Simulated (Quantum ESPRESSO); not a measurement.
SrFeO3:

```
Sr Fe O
1.0
     3.82881    0.00000    0.00000
     0.00000    3.82881    0.00000
     0.00000    0.00000    3.82881
Sr Fe O
1 1 3
Direct
  0.00000 0.00000 0.00000
  0.50000 0.50000 0.50000
  0.50000 0.50000 0.00000
  0.50000 0.00000 0.50000
  0.00000 0.50000 0.50000
```

The cell is a database's computed one.

Base run:

```yaml
Program: Quantum ESPRESSO 7.5
Functional: PBEsol
Potentials_or_basis: GBRV 1.5 PBEsol
Cutoff: 762 eV
Density_cutoff: 6095 eV
k_mesh: 5 × 5 × 5
Occupations: fermi-dirac, width 0.05 eV
Spin: collinear spin, ferromagnetic start
Starting_moments: "[0.0, 3.0, 0.0, 0.0, 0.0] μB"
Hubbard_terms: Fe d U = 8 eV
```

Its results: band gap on the k mesh none (metal or under the smearing width); pressure 7.5 GPa; net moment 4.17 μB per cell; site moments Sr +0.00; Fe +3.73; O +0.02 μB.

Task: The run is repeated on the same cell with these changes: hubbard terms from Fe d U = 8 eV to Fe d U = 6 eV. What comes out?

Result: Band gap on the k mesh none (metal or under the smearing width); pressure 4.5 GPa; net moment 4.06 μB per cell; site moments Sr +0.01; Fe +3.58; O +0.03 μB.

Caveats: a cell with one magnetic atom can't hold antiferromagnetic order, which such compounds often take.

Cost: of two timed runs behind this (PBEsol+U single point; inputs of 5 atoms), the shorter took 74 s of wall time and the longer 1.7 min, on 2 MPI ranks of AMD EPYC (Zen 3). The hosts were shared with other jobs.
